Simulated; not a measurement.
The system is BaSn5.

```
CELL_PARAMETERS angstrom
5.38735 0.00000 0.00000
-2.69367 4.66558 0.00000
0.00000 0.00000 7.31306
ATOMIC_POSITIONS crystal
Ba 0.00000 0.00000 0.50000
Sn 0.33333 0.66667 0.79599
Sn 0.33333 0.66667 0.20401
Sn 0.66667 0.33333 0.20401
Sn 0.00000 0.00000 0.00000
Sn 0.66667 0.33333 0.79599
```

The cell is a database's computed one.

```yaml
Program: an electronic-structure code
Task: relaxation of cell and atoms
Functional: revPBE
Potentials_or_basis: built-in PAW
Cutoff: "420 eV (not typed: the program's choice for these potentials)"
k_mesh: 6 × 6 × 4
Occupations: fermi-dirac, width 0.05 eV
Spin: no spin polarisation
```

At the start: volume 30.64 Å³/atom.

Question: Where does the relaxation end?

Answer: It ends after 4 steps and the volume is 31.82 Å³/atom (+3.9 %); space group P6/mmm (No. 191, to 0.05 Å).

Step by step:
```
step  energy change (eV)  largest force (eV/Å)  volume (Å³)
   1              0.0000                0.0343       183.81
   2             -0.0548                0.0418       191.64
   3             -0.0572                0.0017       190.93
   4             -0.0583                0.0016       190.93
```

Final structure:
```
Ba Sn
1.0
     5.50443    0.00000    0.00000
    -2.75222    4.76698    0.00000
     0.00000    0.00000    7.27627
Ba Sn
1 5
Direct
  0.00000 0.00000 0.50000
  0.33333 0.66667 0.79511
  0.33333 0.66667 0.20489
  0.66667 0.33333 0.20489
  0.00000 0.00000 0.00000
  0.66667 0.33333 0.79511
```

Caveat: the plane-wave basis is chosen anew once the cell has moved, so the energies of steps on either side of that aren't comparable; the PAW data sets come from PBE, with cores solved anew for the run's functional, which leaves a small shift of forces and pressure.

Run time: the revPBE cell relaxation behind this (6 atoms in its input) took 26 s of wall time on 2 threads of Arm Neoverse V2, with a peak memory of 0.55 GiB. Command: `dft run input.yaml --threads 2 --pin off --max-ram 5632MiB --backend cpu --events-out ev --progress --plain --runs-dir out`. The host was shared, so the time is rough. The program was a development build.
